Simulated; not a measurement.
# CdIn₂O₄, one structure, two calculations

Cell: a computed structure from the Materials Project (it need not be an observed phase) whose atoms were relaxed with PBE, the cell held.

```cif
data_CdIn2O4
_symmetry_space_group_name_H-M 'Fd-3m:1'
_symmetry_Int_Tables_number 227
_cell_length_a 9.2220
_cell_length_b 9.2220
_cell_length_c 9.2220
_cell_angle_alpha 90.000
_cell_angle_beta 90.000
_cell_angle_gamma 90.000
loop_
_atom_site_label
_atom_site_type_symbol
_atom_site_symmetry_multiplicity
_atom_site_Wyckoff_symbol
_atom_site_fract_x
_atom_site_fract_y
_atom_site_fract_z
Cd Cd 8 a 0.7500 0.7500 0.2500
In In 16 d 0.1250 0.3750 0.8750
O O 32 e 0.3624 0.3624 0.8624
```

One atom of each set is listed; the run and its k-mesh use a cell of 14 atoms with edges of 6.52, 6.52, 6.52 Å.

First run. Computed with an electronic-structure code: DFT, PBE, plane waves and PAW, scalar-relativistic, 420 eV cutoff, Γ-centred 5×5×5 k-points, Fermi–Dirac smearing 0.02 eV.

```tsv
site	V_zz (10²¹ V/m²)	η
In	-4.78	0.00
O	1.79	0.00
```

Second run. The same atoms and settings, except that the functional is r2SCAN and the cutoff is 500 eV.

**Question.** Given the first result, estimate the second.

**Answer.** 

```json
{"site": "In", "V_zz": "-4.71", "η": "0.00", "change of V_zz": "+0.07"}
{"site": "O", "V_zz": "1.48", "η": "0.00", "change of V_zz": "-0.31"}
```

The largest change of V_zz is on O, from 1.79 to 1.48. In per cent, |V_zz| changes by -1 on In, -17 on O (all sites that start above 0.5). Sites without a gradient aren't listed.

For the first run: Without spin–orbit coupling (the program notes it for Cd and In) the gradients can shift by some per cent, and by up to a factor of two, as the program warns.
For the second run: Without spin–orbit coupling (the program notes it for Cd and In) the gradients can shift by some per cent, and by up to a factor of two, as the program warns.

Timing: of two timed runs behind this (inputs of 14 atoms), the shorter took 17 s of wall time and the longer 18 s, on one thread of Intel Xeon 6975P-C (Granite Rapids). Launch command: `dft run input.yaml --threads 1 --pin off --max-ram 2560MiB --backend cpu --events-out ev --progress --plain --runs-dir out`. The hosts were shared, so the times are rough. The program was a development build.
